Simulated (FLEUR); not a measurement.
# TbTl (Pm-3m) in FLEUR: single point with PBE

Aim: the single point of TbTl with PBE.

Program: FLEUR MaX-R8.1 (later development tree). These are calculated values, not measurements. Logs are shortened: lines on timing, memory, paths and dates and some standing lists are left out, and cuts for length are marked.

**1. The crystal as given**

Symmetry: Pm-3m, No. 221, cubic system. The conventional cell has a = 3.760 Å, b = 3.760 Å, c = 3.760 Å, α = 90.00°, β = 90.00°, γ = 90.00°. Tl (site symmetry m-3m) has 8 Tb at 3.26 Å as nearest neighbours. Tb (site symmetry m-3m) has 8 Tl at 3.26 Å as nearest neighbours.

**2. Single point, PBE, collinear spin, ferromagnetic start**

Contents of inp.xml:

```xml
<?xml version="1.0" encoding="UTF-8" standalone="no"?>
<fleurInput fleurInputVersion="0.39">
   <comment>
      TbTl                                                                                                
   </comment>
   <calculationSetup>
      <cutoffs Kmax="4.1" Gmax="12.7" GmaxXC="12.7" numbands="0"/>
      <scfLoop itmax="60" minDistance="0.00001" maxIterBroyd="15" imix="Anderson" alpha="0.05" precondParam="0.0" spinf="2.0" sdNocoIR="T"/>
      <coreElectrons ctail="T" frcor="F" kcrel="0" coretail_lmax="0"/>
      <xcFunctional name="pbe" relativisticCorrections="F"/>
      <magnetism jspins="2"/>
      <soc l_soc="F" theta="0.0" phi="0.0" spav="F"/>
      <expertModes spex="0" secvar="F"/>
      <geometryOptimization l_f="T" forcealpha="1.0" forcemix="BFGS" epsdisp="0.0005" epsforce="0.0002"/>
      <ldaU l_linMix="F" mixParam="0.05" spinf="1.0"/>
   </calculationSetup>
   <cell>
      <bzIntegration valenceElectrons="38.0" mode="hist" fermiSmearingEnergy="0.00183747">
         <kPointListSelection listName="default-1"/>
         <!-- k-points included here -->
         <xi:include xmlns:xi="http://www.w3.org/2001/XInclude" href="kpts.xml"> </xi:include>
      </bzIntegration>
      <!-- symmetry operations included here -->
      <xi:include xmlns:xi="http://www.w3.org/2001/XInclude" href="sym.xml"> </xi:include>
      <bulkLattice scale="1.0">
         <bravaisMatrix>
            <row-1>    7.1053702284959988     0.0000000000000000     0.0000000000000000</row-1>
            <row-2>    0.0000000000000000     7.1053702284959988     0.0000000000000000</row-2>
            <row-3>    0.0000000000000000     0.0000000000000000     7.1053702284959988</row-3>
         </bravaisMatrix>
      </bulkLattice>
   </cell>
   <atomSpecies>
      <species name="Thallium (Tl)" element="Tl" atomicNumber="81">
         <mtSphere radius="2.66" gridPoints="879" logIncrement="0.015"/>
         <atomicCutoffs lmax="10" lnonsphr="10"/>
         <electronConfig flipSpins="F">
            <coreConfig>(1s1/2) (2s1/2) (2p1/2) (2p3/2) (3s1/2) (3p1/2) (3p3/2) (4s1/2) (3d3/2) (3d5/2) (4p1/2) (4p3/2) (4d3/2) (4d5/2) (4f5/2) (4f7/2) (5s1/2)</coreConfig>
            <valenceConfig>(5p1/2) (5p3/2) (6s1/2) (5d3/2) (5d5/2) (6p1/2) (6p3/2)</valenceConfig>
            <stateOccupation state="(6p1/2)" spinUp="0.166667" spinDown="0.166667"/>
            <stateOccupation state="(6p3/2)" spinUp="0.333333" spinDown="0.333333"/>
         </electronConfig>
         <energyParameters s="6" p="6" d="5" f="5"/>
         <lo type="SCLO" l="1" n="5" eDeriv="0"/>
         <lo type="SCLO" l="1" n="5" eDeriv="1"/>
         <lo type="SCLO" l="0" n="6" eDeriv="2"/>
         <lo type="SCLO" l="2" n="5" eDeriv="2"/>
         <lo type="SCLO" l="3" n="5" eDeriv="2"/>
      </species>
      <species name="Terbium (T7.500" element="Tb" atomicNumber="65">
         <mtSphere radius="2.66" gridPoints="879" logIncrement="0.015"/>
         <atomicCutoffs lmax="10" lnonsphr="10"/>
         <electronConfig flipSpins="F">
            <coreConfig>(1s1/2) (2s1/2) (2p1/2) (2p3/2) (3s1/2) (3p1/2) (3p3/2) (4s1/2) (3d3/2) (3d5/2) (4p1/2) (4p3/2) (4d3/2) (4d5/2)</coreConfig>
            <valenceConfig>(5s1/2) (5p1/2) (5p3/2) (6s1/2) (4f5/2) (4f7/2)</valenceConfig>
            <stateOccupation state="(4f5/2)" spinUp="3.0" spinDown="0.8571428571429"/>
            <stateOccupation state="(4f7/2)" spinUp="4.0" spinDown="1.1428571428571"/>
         </electronConfig>
         <energyParameters s="6" p="5" d="5" f="4"/>
         <lo type="SCLO" l="0" n="5" eDeriv="0"/>
         <lo type="HELO" l="1" n="6" eDeriv="0"/>
         <lo type="HELO" l="1" n="6" eDeriv="1"/>
         <lo type="SCLO" l="2" n="5" eDeriv="2"/>
         <lo type="SCLO" l="3" n="4" eDeriv="2"/>
      </species>
   </atomSpecies>
   <atomGroups>
      <atomGroup species="Thallium (Tl)">
         <relPos label="                   1">1.000/2.000 1.000/2.000 1.000/2.000</relPos>
         <force calculate="T" relaxXYZ="TTT"/>
      </atomGroup>
      <atomGroup species="Terbium (T7.500">
         <relPos label="                   2">.0000000000 .0000000000 .0000000000</relPos>
         <force calculate="T" relaxXYZ="TTT"/>
      </atomGroup>
   </atomGroups>
   <output dos="F" band="F" slice="F">
      <checks vchk="F" cdinf="F"/>
      <bandDOS minEnergy="-.5*Htr" maxEnergy="0.5*Htr" sigma="0.015" storeEVData="T"/>
      <vacuumDOS vacdos="F" integ="F" star="F" nstars="0" locx1="0.0" locy1="0.0" locx2="0.0" locy2="0.0" nstm="0" tworkf="0.0"/>
      <unfoldingBand unfoldBand="F" supercellX="1" supercellY="1" supercellZ="1"/>
      <plotting iplot="0" polar="F">
         <plot TwoD="T" vec1="  1.0  0.0  0.0" vec2="  0.0  1.0  0.0" vec3="  0.0  0.0  1.0" zero="  0.0  0.0  0.0" file="plot"/>
      </plotting>
      <chargeDensitySlicing numkpt="0" minEigenval="0.0" maxEigenval="0.0" nnne="0" pallst="F"/>
      <specialOutput eonly="F"/>
      <moessbauerParams electricFieldGradient="T" isomerShift="T" coreHyperfine="T" valenceHyperfine="T"/>
      <magneticCircularDichroism mcd="F" energyLo="-10.0" energyUp="0.0"/>
   </output>
  <!-- We include the file relax.xml here to enable relaxations (see documentation) -->
  <xi:include xmlns:xi="http://www.w3.org/2001/XInclude" href="relax.xml"> <xi:fallback/> </xi:include>
</fleurInput>
```

Contents of crystal.txt:

```
TbTl
&input cartesian=F /
3.7600000000  0.0000000000  0.0000000000
0.0000000000  3.7600000000  0.0000000000
0.0000000000  0.0000000000  3.7600000000
1.8897261246
1.0 1.0 1.0

2
81 0.5000000000  0.5000000000  0.5000000000
65 0.0000000000  0.0000000000  0.0000000000 : 7.500

&kpt div1=7 div2=7 div3=7 gamma=T /
```

Potentials or basis: all-electron, FLAPW.

Started as:

```bash
$ inpgen -f crystal.txt -profile fastHighL
$ # inp.xml edited to the form shown
$ fleur_MPI
```

Standard output:

```text
Welcome to FLEUR        (www.flapw.de)
      MaX-Release 8.1          (www.max-centre.eu)

 ========== k-point set info ==========
 Selected k-point list: default-1
 k-point list type: mesh
 7 x 7 x 7
 Number of k points: 20

 ------------Calculation Setup---------------------------
 Number of MPI-tasks      :            1
 Number of PE/node        :            1
 Number of OMP-threads    :            1
 Most efficient MPI parallelization for:
           1           2           4           5          10          20
 Additional eigenvalue parallelization possible
 Number of basis functions:          507
 Approximate size of matrices (H+S) per k-point:         0.004 GB
 --------------------------------------------------------
 Iteration:     1   Distance:      48.99540438 me/bohr^3
 Iteration:     2   Distance:      42.55171515 me/bohr^3
 Iteration:     3   Distance:      18.58934218 me/bohr^3
 Iteration:     4   Distance:      41.14770386 me/bohr^3
 Iteration:     5   Distance:      36.43859381 me/bohr^3
 Iteration:     6   Distance:      34.58259535 me/bohr^3
 Iteration:     7   Distance:      13.30094610 me/bohr^3
 Iteration:     8   Distance:      18.86399868 me/bohr^3
 Iteration:     9   Distance:      23.89796657 me/bohr^3
 Iteration:    10   Distance:      23.63715911 me/bohr^3
[... 21 lines left out ...]
 Iteration:    32   Distance:       0.00464194 me/bohr^3
 Iteration:    33   Distance:       0.00499539 me/bohr^3
 Iteration:    34   Distance:       0.00570387 me/bohr^3
 Iteration:    35   Distance:       0.00278844 me/bohr^3
 Iteration:    36   Distance:       0.00157959 me/bohr^3
 Iteration:    37   Distance:       0.00037448 me/bohr^3
 Iteration:    38   Distance:       0.00006847 me/bohr^3
 Iteration:    39   Distance:       0.00002253 me/bohr^3
 Iteration:    40   Distance:       0.00003068 me/bohr^3
 Iteration:    41   Distance:       0.00000165 me/bohr^3

 ********************************************************************
 Run finished successfully
 Stop message:
   Structural relaxation: Done
 ********************************************************************
```

It took 4.2 min on 1 thread of Intel Xeon 6975P-C (Granite Rapids), shared host; peak memory 0.09 GiB.

Results:

```yaml
Free_energy: -870974.3326 eV
Band_gap_on_the_k_mesh: none (metal or under the smearing width)
Net_moment: 6.08 μB per cell
Site_moments: Tl -0.02; Tb +5.89 μB
Valence_electrons_inside_the_program's_atomic_spheres: Tl 17.49; Tb 16.84 (radii Tl 2.66, Tb 2.66 bohr)
```

Levels at points of the mesh, in eV from the Fermi level:
Spin up:
| k point | band 19 | band 20 | band 21 | band 22 | band 23 | band 24 | band 25 | band 26 |
| --- | --- | --- | --- | --- | --- | --- | --- | --- |
| (0.00, 0.00, 0.00) | -4.21 | -3.26 | -0.38 | -0.38 | 3.34 | 3.34 | 3.34 | 3.95 |
Spin down:
| k point | band 14 | band 15 | band 16 | band 17 | band 18 | band 19 |
| --- | --- | --- | --- | --- | --- | --- |
| (0.00, 0.00, 0.00) | -0.22 | 0.06 | 0.06 | 0.06 | 0.56 | 0.56 |

Core levels (eV from the Fermi level):
| atom | levels |
| --- | --- |
| 1 Tl | 1s1/2 -85488.0, 2s1/2 -15205.0, 2p1/2 -14592.7, 2p3/2 -12526.6, 3s1/2 -3626.2, 3p1/2 -3350.7, 3p3/2 -2891.3, 4s1/2 -806.6, 3d3/2 -2437.9, 3d5/2 -2339.8, 4p1/2 -688.0, 4p3/2 -576.3, 4d3/2 -383.0, 4d5/2 -362.2, 4f5/2 -112.7, 4f7/2 -108.1, 5s1/2 -126.9 |
| 2 Tb | 1s1/2 -51805.2, 2s1/2 -8582.7, 2p1/2 -8155.3, 2p3/2 -7408.7, 3s1/2 -1904.7, 3p1/2 -1719.0, 3p3/2 -1565.0, 4s1/2 -379.3, 3d3/2 -1245.2, 3d5/2 -1211.6, 4p1/2 -306.5, 4p3/2 -272.1, 4d3/2 -152.3, 4d5/2 -146.1 |

Caveat: the magnetic or orbital state may not be the lowest; without U or exact exchange the f levels are misplaced, which can close gaps and shift moments and volumes. The state reached can hang on the start; a lower one may exist.
